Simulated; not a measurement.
Gradients around a point defect in ZrO2 with nitrogen replacing O

Defect: nitrogen replacing O, cell charge -1, 24 atoms; a supercell of ZrO2 (fluorite type, Fm-3m) built from a COD entry, with the ions relaxed around the defect (PBE).

```cif
data_Zr8NO15
_symmetry_space_group_name_H-M 'F-43m'
_symmetry_Int_Tables_number 216
_cell_length_a 10.1400
_cell_length_b 10.1400
_cell_length_c 10.1400
_cell_angle_alpha 90.000
_cell_angle_beta 90.000
_cell_angle_gamma 90.000
loop_
_atom_site_label
_atom_site_type_symbol
_atom_site_symmetry_multiplicity
_atom_site_Wyckoff_symbol
_atom_site_fract_x
_atom_site_fract_y
_atom_site_fract_z
Zr1 Zr 16 e 0.3776 0.1224 0.3776
Zr4 Zr 16 e 0.8752 0.8752 0.6248
N N 4 a 0.5000 0.0000 0.5000
O10 O 24 g 0.7500 0.9987 0.7500
O16 O 4 b 0.0000 0.5000 0.0000
O17 O 4 d 0.7500 0.7500 0.7500
O18 O 24 f 0.0000 0.7453 0.0000
O24 O 4 c 0.2500 0.2500 0.2500
```

One atom of each set is listed; the run and its k-mesh use a cell of 24 atoms with edges of 7.17, 7.17, 7.17 Å.

Method: Kohn–Sham DFT, PBE, plane waves and PAW, scalar-relativistic, 420 eV cutoff, Γ-centred 3×3×3 k-points, Fermi–Dirac smearing 0.01 eV, cell charge -1.

Conventions: |V_zz| ≥ |V_yy| ≥ |V_xx|, η = (V_xx − V_yy)/V_zz, C_Q = eQV_zz/h.

Moments used: Q(14N) = 20.44 mb; Q(91Zr) = -176.0 mb; Q(17O) = -25.58 mb.

Task: List the sites by distance from the defect with their parameters.

Result: The run is not spin-polarised.

```csv
site,atoms alike,distance (Å),to the next image (Å),V_zz (10²¹ V/m²),η,C_Q (MHz)
N,1,0.00,7.17,0.00,–,0
Zr1,4,2.15,5.56,-5.19,0.00,22.1
O18,6,2.58,5.65,0.32,0.46,-0.196
O10,6,3.59,3.59,0.62,0.15,-0.382
Zr4,4,4.20,4.20,0.69,0.00,-2.95
O17,1,4.39,4.39,0.00,–,0
O24,1,4.39,4.39,0.00,–,0
O16,1,5.07,5.07,0.00,–,0
```

In the pure host every site is cubic and has no gradient, so all of these come from the defect and its images.

The impurity has 4 Zr at 2.15 Å.

The defect repeats with the cell of 24 atoms, so it feels its images. O10, Zr4, O17, O24 and O16 lie about as near to a second image as to the first, so V_zz and η there (zeros too) aren't those beside a lone defect. The relaxation keeps the site symmetry -43m of the start, so the impurity can't leave its site; a start off the site could end lower. This high-symmetry form of ZrO2 is unstable when cold, to shifts of the oxygen columns, towards the tetragonal form. The symmetry of the cell holds that distortion back, wholly or in part, and it would change the field gradients, the more the larger the distortion. A uniform background compensates the cell's charge. Without spin–orbit coupling (the program notes it for Zr) the gradients can shift by some per cent, and by up to a factor of two, as the program warns. The cell keeps the host's lattice, and with the defect in it the PBE pressure is 5 GPa (in a charged cell this depends on the convention for the mean potential).

The relaxation (4 steps) took 64 s of wall time (64 s of CPU time) and 0.61 GiB at its peak, on 1 thread of Arm Neoverse V1 (aarch64; 8 cores open to the job, memory cap 2.5 GiB, no GPU), a shared host with a load of 0.4 a core.
